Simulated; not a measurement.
Crystal: LaGe3Rh.

```xyz
5
Lattice="-2.2161 2.2161 5.0507 2.2161 -2.2161 5.0507 2.2161 2.2161 -5.0507" Properties=species:S:1:pos:R:3 pbc="T T T"
La    0.0000    0.0000    5.8455
Rh    0.0000    0.0000    2.4130
Ge    0.0000    0.0000    0.0038
Ge    0.0000    2.2161    3.4539
Ge    2.2161    0.0000    3.4539
```

The cell is a database's computed one.

```yaml
Program: an electronic-structure code
Task: relaxation of cell and atoms
Functional: revPBE
Potentials_or_basis: built-in PAW
Cutoff: "420 eV (not typed: the program's choice for these potentials)"
k_mesh: 7 × 7 × 7
Occupations: fermi-dirac, width 0.05 eV
Spin: no spin polarisation
```

At the start: volume 19.84 Å³/atom.

Question: Where does the relaxation end?

Answer: It ends after 5 steps and the volume is 20.54 Å³/atom (+3.5 %); space group I4mm (No. 107, to 0.05 Å).

Step by step:
```csv
step,energy change (eV),largest force (eV/Å),volume (Å³)
1,0.0000,0.1239,99.22
2,-0.0314,0.0662,104.09
3,-0.0375,0.0119,102.81
4,-0.0375,0.0034,102.71
5,-0.0384,0.0033,102.71
```

Final structure:
```cif
data_structure
_symmetry_space_group_name_H-M 'P 1'
_symmetry_Int_Tables_number 1
_cell_length_a 6.0086
_cell_length_b 6.0086
_cell_length_c 6.0086
_cell_angle_alpha 136.157
_cell_angle_beta 136.157
_cell_angle_gamma 63.738
_cell_volume 102.71
loop_
_atom_site_label
_atom_site_type_symbol
_atom_site_fract_x
_atom_site_fract_y
_atom_site_fract_z
_atom_site_occupancy
La1 La 0.57878 0.57878 0.00000 1
Rh1 Rh 0.23888 0.23888 0.00000 1
Ge1 Ge 0.00055 0.00055 0.00000 1
Ge2 Ge 0.84179 0.34179 0.50000 1
Ge3 Ge 0.34179 0.84179 0.50000 1
```

Caveat: the plane-wave basis is chosen anew once the cell has moved, so the energies of steps on either side of that aren't comparable; the PAW data sets come from PBE, with cores solved anew for the run's functional, which leaves a small shift of forces and pressure.

Timing: the revPBE cell relaxation behind this (5 atoms in its input) took 62 s of wall time on 2 threads of Arm Neoverse V2, with a peak memory of 0.51 GiB. The command was `dft run input.yaml --threads 2 --pin off --max-ram 5632MiB --backend cpu --events-out ev --progress --plain --runs-dir out`. The host was shared with other jobs. The program was a development build.
